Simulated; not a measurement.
Property card for InF₃

Level of theory: DFT PBE, scalar-relativistic, plane waves, PAW.

Settings: cutoff 420 eV, Γ-centred mesh 6×6×6 on the computed 8-atom cell, Gaussian smearing of 0.02 eV; no spin polarisation.

The structure is relaxed at this level of theory with its symmetry kept. Whether it is the stable form of this composition wasn't checked.

```xyz
8
Lattice="2.7882 1.6098 4.8643 -2.7882 1.6098 4.8643 0.0000 -3.2196 4.8643" Properties=species:S:1:pos:R:3 pbc="T T T"
In    0.0000    0.0000    0.0000
In    0.0000    0.0000    7.2964
F     0.5932    1.6098    8.5125
F    -1.6907   -0.2911    8.5125
F     1.0975   -1.3186    8.5125
F    -0.5932   -1.6098    6.0803
F     1.6907    0.2911    6.0803
F    -1.0975    1.3186    6.0803
```

```json
{
  "Space group": "R-3c (No. 167)",
  "Volume per atom": "110.5 bohr³",
  "Formation energy from the elements' standard states (uncorrected)": "-2.493 eV/atom",
  "Kohn–Sham band gap": "4.01 eV, indirect from F to Γ",
  "Löwdin character of the top 1 eV of the valence band": "F 2p 97 %",
  "Löwdin character of the lowest 1 eV of the conduction band": "In 5s 66 %, F 2p 13 %, F 2s 12 %, In 5p 8 %",
  "Electron masses at the edge by Cartesian direction of the standard setting (m_e; degenerate bands sorted by energy; no spin-orbit coupling)": "x: 0.51; y: 0.51; z: 0.46",
  "Hole masses at the edge by Cartesian direction of the standard setting (m_e; degenerate bands sorted by energy; no spin-orbit coupling)": "x: 3.4; y: 3.8; z: 6.0",
  "Bulk modulus": "14.1 GPa",
  "Its pressure derivative": "4.2",
  "Electronic dielectric constant xx, yy, zz of the standard setting (independent particles)": "2.4, 2.4, 2.4",
  "Bader charges (e)": "In (2 in the cell) 2.16, F (6 in the cell) -0.72"
}
```

Cost: 12 runs of about 16 core-minutes in all, on Arm Neoverse V1 (shared hosts).